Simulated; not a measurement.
Crystal: SnS2 (Berndtite-2T).

```
Sn S
1.0
     3.63900    0.00000    0.00000
    -1.81950    3.15147    0.00000
     0.00000    0.00000    5.86800
Sn S
1 2
Direct
  0.00000 0.00000 0.00000
  0.66667 0.33333 0.75000
  0.33333 0.66667 0.25000
```

Program: an electronic-structure code. Alike in all runs: cell as given.

Question: Order these runs on this cell by their band gap on the k mesh, lowest first.
A. level r2SCAN; potentials or basis built-in PAW; spin off; k mesh 8 × 8 × 5; cutoff (eV) 500; smearing fermi-dirac 0.05 eV; points for each segment of the path 14
B. level PBEsol; potentials or basis PseudoDojo standard (PBEsol files); spin SOC, no magnetisation; k mesh 8 × 8 × 5; cutoff (eV) 980; smearing methfessel-paxton 0.15 eV
C. level RPBE; potentials or basis built-in PAW; spin off; k mesh 8 × 8 × 5; cutoff (eV) 420; smearing fermi-dirac 0.01 eV
D. level PBE0; potentials or basis built-in PAW; spin off; k mesh 5 × 5 × 3; cutoff (eV) 420; smearing fermi-dirac 0.05 eV; points for each segment of the path 4

Answer: B (1.37 eV), C (1.55 eV), A (1.78 eV), D (3.07 eV).

Caveats: spin-orbit coupling is left out, which moves the levels of the heavy elements (some runs); odd divisions of the mesh miss points on the zone boundary, where band edges often lie, so the gap on the mesh can be too wide (some runs).

A k mesh can miss the band edges, odd and even meshes differently.

Runs at the PBE level aren't shown here.

Run times: 4 timed runs behind this (inputs of 3 atoms) took 2.3 s to 3.2 min of wall time each, on 2 threads of various Arm Neoverse and Intel Xeon processors. For example: r2SCAN band structure, 5.4 s; PBEsol single point with spin-orbit coupling, 11 s; PBE0 band structure, 3.2 min. The times give a sense of scale, and aren't a controlled comparison. The hosts were shared, so the times are rough. The program was a development build.
